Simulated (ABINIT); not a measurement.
Input of an ABINIT 10.8.3 (patched build) run:

The input run.py:

```python
import json, os
import numpy as np
from ase.units import GPa
from ase.calculators.abinit import Abinit, AbinitProfile
from ase import Atoms

atoms = Atoms(['Ta', 'Ta', 'P', 'P'],
              cell=[[-1.6624996, 1.6624996, 5.70069652], [1.6624996, -1.6624996, 5.70069652], [1.6624996, 1.6624996, -5.70069652]],
              scaled_positions=[[0.74958442, 0.74958442, 0.0], [0.49958442, 0.99958442, 0.5], [0.16641757, 0.16641757, 0.0], [0.91641757, 0.41641757, 0.5]],
              pbc=True)

profile = AbinitProfile(command='abinit', pp_paths=[os.path.abspath('pseudos')])
params = dict(
    pps='pawxml', xc='PBE',
    ecut=544.2277,
    pawecutdg=1088.4554,
    kptopt=1,
    ngkpt=[11, 11, 11],
    nshiftk=1,
    shiftk=[0.0, 0.0, 0.0],
    ixc=11,
    nband=22,
    occopt=3,
    tsmear=0.05,
    nstep=100,
    tolvrs=1e-09,
    prtwf=0,
    prtden=0,
)

atoms.calc = Abinit(profile=profile, directory='run', **params)
energy = atoms.get_potential_energy()
forces = atoms.get_forces()
stress = atoms.get_stress()
print(f'energy {energy:.6f} eV')
print('forces (eV/A)')
print(np.round(forces, 5))
print('stress (GPa, Voigt, tension positive)', np.round(stress / GPa, 4))
json.dump(dict(energy=energy, forces=forces.tolist(), stress=stress.tolist(), cell=atoms.cell.tolist(), frac=atoms.get_scaled_positions(wrap=False).tolist()), open('results.json', 'w'))
```

Potentials or basis: JTH PAW PBE v2.0.

Launch:

```console
$ python run.py
```

Q: What does it give for the largest force?

A: 0.012 eV/Å.

Q: Predict the band gap on the k mesh.

A: None (metal or under the smearing width).

Q: Predict the pressure.

A: 1.5 GPa.

Stress tensor (GPa, compression positive):
```
1.79 0.00 0.00
0.00 1.79 0.00
0.00 0.00 1.05
```

The run has no spin-orbit coupling, so splittings on Ta are missing.

Timing: the PBE single point behind this (4 atoms in its input) took 5.4 min of wall time on one thread of Intel Xeon Platinum 8488C (Sapphire Rapids). The host was shared, so the time is rough.
